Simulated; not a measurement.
## Pb on a Mg site in MgO

Computed with a plane-wave PAW code (scalar-relativistic, PAW set soft_2): PBE, no spin polarisation, 420 eV cutoff, k-mesh 2×2×2 shifted by half a step.

The relaxed host crystal (Kohn–Sham gap 4.46 eV):

```
Mg O
1.0
     0.00000    2.12679    2.12679
     2.12679    0.00000    2.12679
     2.12679    2.12679    0.00000
Mg O
1 1
Direct
  0.00000 0.00000 0.00000
  0.50000 0.50000 0.50000
```

Supercell of 32 atoms, rows of the matrix [[1,1,-3],[1,1,1],[1,-3,1]] times the cell vectors; Pb on a Mg site at (0.000, 0.000, 0.000) in fractions of the cell above. Atoms are relaxed at the host's cell.

Problem. How does the lattice relax around the defect, and where do the electrons go?

Solution. Distances from the Pb atom (Å), by shell of the perfect crystal:

| shell | perfect crystal | relaxed, charge 0 |
| --- | --- | --- |
| 6 O | 2.13 | 2.33 |

| charge | gap of the cell on the mesh (eV) | carriers |
| --- | --- | --- |
| 0 | 3.65 | none in the bands |

On this mesh the host's own supercell has a gap of 5.90 eV.

Formation energy of the neutral defect: 7.10 eV, taking atoms from and to the elements' standard states (no corrections for gases), so it belongs to those chemical potentials alone.

Relaxed cell at charge 0:

```
MgO Pb_Mg charge 0
1.0
    -4.2536   -4.2536    4.2536
     4.2536    4.2536    4.2536
    -4.2536    4.2536   -4.2536
Pb Mg O
1 15 16
Direct
  0.7500 0.5000 0.7500
  0.0046 0.5000 0.4954
  0.7500 0.7546 0.4954
  0.2500 0.5000 0.2500
  0.0046 0.7546 0.2592
  0.7500 0.0000 0.2500
  0.4954 0.5000 0.0046
  0.2592 0.7546 0.0046
  0.0046 0.0092 0.0046
  0.7500 0.2454 0.0046
  0.4954 0.7546 0.7500
  0.2500 0.0000 0.7500
  0.0046 0.2454 0.7500
  0.4954 0.9908 0.4954
  0.2408 0.2454 0.4954
  0.4954 0.2454 0.2408
  0.0234 0.5000 0.0234
  0.2500 0.5000 0.7500
  0.0234 0.7734 0.7500
  0.4766 0.5000 0.4766
  0.2500 0.7500 0.5000
  0.0000 0.0000 0.5000
  0.7500 0.5000 0.2500
  0.5000 0.7500 0.2500
  0.2500 0.0000 0.2500
  0.0000 0.2500 0.2500
  0.7500 0.7734 0.0234
  0.5000 0.0000 0.0000
  0.2500 0.2500 0.0000
  0.7500 0.0000 0.7500
  0.4766 0.2266 0.7500
  0.7500 0.2266 0.4766
```

Caveats: semilocal functionals make gaps too small, which shifts levels too; small supercell, so energies and levels can be off by tenths of an eV; the atoms kept the symmetry of the start, so a distorted state could lie lower.

Lead replaces magnesium as an isovalent ion: the absence of band carriers fits Pb(II) with a filled 6s shell, which needs no compensating charge. Its size dominates the relaxation, pushing the neighbouring oxygens out from 2.13 to 2.33 Å. That is still short for six-coordinate Pb(II), so the stiff oxide lattice keeps the ion compressed.

On the same mesh the gap falls from 5.90 to 3.65 eV. This probably reflects an occupied Pb 6s–O 2p antibonding state above the oxygen valence band, empty Pb 6p states below the host conduction band, or both; the gap alone cannot separate these contributions.

The formation energy of 7.10 eV combines elastic misfit with the exchange of strong Mg–O bonding for weaker Pb–O bonding. Since it is referred to the metals, it is not the cost of dissolving PbO in MgO, which should be considerably lower because magnesium binds oxygen more strongly than lead does. Spin–orbit coupling would split the Pb 6p states and could narrow the gap further.

Time and hardware: 4 of the runs behind this (inputs of 2 to 32 atoms) took 0.57 to 7.3 s of wall time each, on 8 threads of Arm Neoverse V1. For example: PBE single point (32 atoms), 1.2 s; PBE cell relaxation (2 atoms), 1.7 s; PBE relaxation (32 atoms), 7.3 s. Launch command: `dft run input.yaml --threads 8 --pin off --max-ram 16384MiB --backend cpu --events-out ev --progress --plain --runs-dir out`. This isn't a like-for-like benchmark. The machines were shared, and the program was a development build.
